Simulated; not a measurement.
Crystal: CuO.

```
CELL_PARAMETERS angstrom
4.16094 0.00000 0.00000
0.00000 4.16094 0.00000
0.00000 0.00000 3.88764
ATOMIC_POSITIONS crystal
Cu 0.50000 0.00000 0.50000
Cu 0.00000 0.50000 0.50000
Cu 0.00000 0.00000 0.00000
O 0.00000 0.00000 0.50000
O 0.50000 0.00000 0.00000
O 0.00000 0.50000 0.00000
```

Measurements of this composition are mostly on another form, of space group No. 15.

- Program: an electronic-structure code
- Task: relaxation of cell and atoms
- Functional: r2SCAN
- Potentials or basis: built-in PAW
- Cutoff: 500 eV (not typed: the program's choice for these potentials)
- k mesh: 7 × 7 × 7
- Occupations: fermi-dirac, width 0.05 eV
- Spin: no spin polarisation

At the start: volume 11.22 Å³/atom.

**Question.** Where does the relaxation end?

**Answer.** It ends after 5 steps and the volume is 10.87 Å³/atom (-3.1 %); space group P4/mmm (No. 123, to 0.05 Å).

The path:
```csv
step,energy change (eV),largest force (eV/Å),volume (Å³)
1,0.0000,0.0000,67.31
2,-0.0237,0.0000,66.31
3,-0.0333,0.0000,65.19
4,-0.0333,0.0000,65.25
5,-0.0314,0.0000,65.25
```

Final structure:
```cif
data_structure
_symmetry_space_group_name_H-M 'P 1'
_symmetry_Int_Tables_number 1
_cell_length_a 4.1179
_cell_length_b 4.1179
_cell_length_c 3.8478
_cell_angle_alpha 90.000
_cell_angle_beta 90.000
_cell_angle_gamma 90.000
_cell_volume 65.25
loop_
_atom_site_label
_atom_site_type_symbol
_atom_site_fract_x
_atom_site_fract_y
_atom_site_fract_z
_atom_site_occupancy
Cu1 Cu 0.50000 0.00000 0.50000 1
Cu2 Cu 0.00000 0.50000 0.50000 1
Cu3 Cu 0.00000 0.00000 0.00000 1
O1 O 0.00000 0.00000 0.50000 1
O2 O 0.50000 0.00000 0.00000 1
O3 O 0.00000 0.50000 0.00000 1
```

Caveat: the plane-wave basis is chosen anew once the cell has moved, so the energies of steps on either side of that aren't comparable; an odd number of electrons without spin polarisation forces a metal; a magnetic or distorted state may lie lower; the run has no spin polarisation; the PAW data sets come from PBE, with cores solved anew for the run's functional, which leaves a small shift of forces and pressure.

Run time: a run of the r2SCAN cell relaxation behind this (6 atoms in its input) took 42 s of wall time on 2 threads of Intel Xeon Platinum 8259CL (Skylake/Cascade Lake), with a peak memory of 0.63 GiB. Command: `dft run input.yaml --threads 2 --pin off --max-ram 5632MiB --backend cpu --events-out ev --progress --plain --runs-dir out`. The host was shared with other jobs. The program was a development build.
